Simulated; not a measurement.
Trial inputs on Sn₂Pt

All trials start from this input:

```yaml
crystal:
  lattice:
    - [0.0, 3.2125, 3.2125]
    - [3.2125, 0.0, 3.2125]
    - [3.2125, 3.2125, 0.0]
  atoms:
    - { symbol: Sn, position: [0.25, 0.25, 0.25] }
    - { symbol: Sn, position: [0.75, 0.75, 0.75] }
    - { symbol: Pt, position: [0.0, 0.0, 0.0] }
basis:
  ecutwfc: 420
kpoints:
  mp_grid: { grid: [6, 6, 6] }
hamiltonian:
  xc: pbe
scf:
  occupations: { method: gaussian, width: 0.1 }
output:
  forces: true
  stress: true
  eigenvalues: true
```

Command:

```bash
dft run input.yaml --threads 1 --pin off --max-ram 1331MiB --backend cpu --events-out ev --progress --plain --runs-dir out
```

The run converges in 6 SCF iterations on 16 irreducible k-points: pressure 6.33 GPa, no gap.

Settings here are deliberately varied, not converged. Each trial's input is given as a difference from the reference's; energies are extrapolated to zero smearing where there is one, and pressure is positive in compression.

Trial 1:

```diff
 basis:
-  ecutwfc: 420
+  ecutwfc: "27 Ry"
 hamiltonian:
-  xc: pbe
+  xc: revpbe
 scf:
-  occupations: { method: gaussian, width: 0.1 }
+  occupations: { method: tetrahedron_uncorrected }
+  max_iter: 30
+  convergence: { dr2_threshold: "1e-4 eV" }
```

The run converges in 6 SCF iterations on 16 irreducible k-points: pressure 7.92 GPa, no gap. It warns that the printed bands weren't solved further after the SCF; that the cutoff lies under the recommended one, 420 eV for these potentials; that the SCF threshold is loose for the forces; that the SCF threshold is loose for the stress.

Trial 2:

```diff
 crystal:
   atoms:
-    - { symbol: Pt, position: [0.0, 0.0, 0.0] }
+    - { symbol: Pt, position: [0.0, 0.0, 0.0], spin: 5.0 }
 kpoints:
-  mp_grid: { grid: [6, 6, 6] }
+  mp_grid: { grid: [4, 4, 4] }
 scf:
+  lower_state_search: "off"
 output:
+  populations: true
+magnetization:
+  spin_polarized: true
```

The run converges in 15 SCF iterations on 8 irreducible k-points: energy 14.1 meV per atom below the reference, pressure 6.35 GPa, no gap, cell moment 0.00 μB. It warns that the count of filled bands differs between k-points; that the starting moments were lost.

Trial 3:

```diff
 basis:
-  ecutwfc: 420
+  ecutwfc: "15 Ha"
 hamiltonian:
+  dispersion: d4
 scf:
+  algorithm: direct_min
+  max_iter: 70
```

The run converges in 6 SCF iterations on 16 irreducible k-points: pressure 2.63 GPa, no gap. It warns that the cutoff lies under the recommended one, 420 eV for these potentials.

Trial 4:

```diff
 kpoints:
-  mp_grid: { grid: [6, 6, 6] }
+  mp_grid: { grid: [6, 6, 6], kspacing: 0.4 }
 scf:
+  max_iter: 67
 output:
+  bader: true
```

The program refuses the input:

```text
Error: invalid value for `kpoints.mp_grid.kspacing`: mutually exclusive with `grid` — set one or the other
```

Next try, with these keys changed back:

```diff
 kpoints:
-  mp_grid: { grid: [6, 6, 6], kspacing: 0.4 }
+  mp_grid: { grid: [6, 6, 6] }
```

The run converges in 6 SCF iterations on 16 irreducible k-points: the reference's energy to 0.01 meV per atom, pressure 6.33 GPa, no gap.

Trial 5:

```diff
 crystal:
   atoms:
-    - { symbol: Pt, position: [0.0, 0.0, 0.0] }
+    - { symbol: Pt, position: [0.0, 0.0, 0.0], spin: -0.5 }
 basis:
+  precision: f64
 scf:
+  lower_state_search: "off"
+  convergence: { dr2_threshold: "1e-8 eV" }
 output:
+  populations: true
+magnetization:
+  spin_polarized: true
```

The run converges in 17 SCF iterations on 16 irreducible k-points: the reference's energy to 0.01 meV per atom, pressure 6.33 GPa, no gap, cell moment 0.00 μB. It warns that the starting moments were lost; that the SCF threshold is loose for the stress.

Trial 6:

```diff
 crystal:
+  symmetry: { tolerance: 0.01 }
 basis:
-  ecutwfc: 420
+  ecutwfc: 650
 kpoints:
-  mp_grid: { grid: [6, 6, 6] }
+  mp_grid: { kspacing: 1.4 }
 scf:
+  mixing: { beta: 0.032 }
+  initial_density: { chi_scale: 0, normalization: atom }
+  max_iter: 53
```

The run converges in 9 SCF iterations on 3 irreducible k-points: energy 274 meV per atom above the reference, pressure 6.74 GPa, no gap.

Trial 7:

```diff
 crystal:
   atoms:
-    - { symbol: Pt, position: [0.0, 0.0, 0.0] }
+    - { symbol: Pt, position: [0.0, 0.0, 0.0], spin: -0.5 }
 basis:
-  ecutwfc: 420
+  ecutwfc: 260
 hamiltonian:
-  xc: pbe
+  xc: lda
 scf:
-  occupations: { method: gaussian, width: 0.1 }
+  occupations: { method: methfessel_paxton, width: 0.05 }
+  lower_state_search: "off"
+  max_iter: 30
+  convergence: { dr2_threshold: "1e-6 eV" }
 output:
+  populations: true
+magnetization:
+  spin_polarized: true
```

The run converges in 16 SCF iterations on 16 irreducible k-points: pressure 1.92 GPa, no gap, cell moment 0.00 μB. It warns that the cutoff lies under the recommended one, 420 eV for these potentials; that the SCF threshold is loose for the forces; that the starting moments were lost; that the state wasn't tested for a lower one; that the SCF threshold is loose for the stress.

Trial 8:

```diff
 hamiltonian:
-  xc: pbe
+  xc: lda
+  dispersion: d4
+magnetization:
+  spin_polarized: true
+  initial_magnetization: 0.0
+  spin_locking: { lock_magnetization: hard }
```

The run converges in 9 SCF iterations on 16 irreducible k-points: pressure -4.43 GPa, no gap, cell moment 0.00 μB. It warns that the dispersion damping is borrowed from another functional; that no starting moments were given; that the SCF threshold is loose for the stress.

Wall times with 3 atoms in the input, where recorded: revPBE single point, 0.79 s; PBE single point (5 runs), 0.67 to 18 s each; LDA single point, 1.9 s; PBE+D4 single point, 2.5 s; LDA+D4 single point, 2.6 s. They ran on one thread (processor not recorded). Each time covers all that its run computed. The program was a development build.
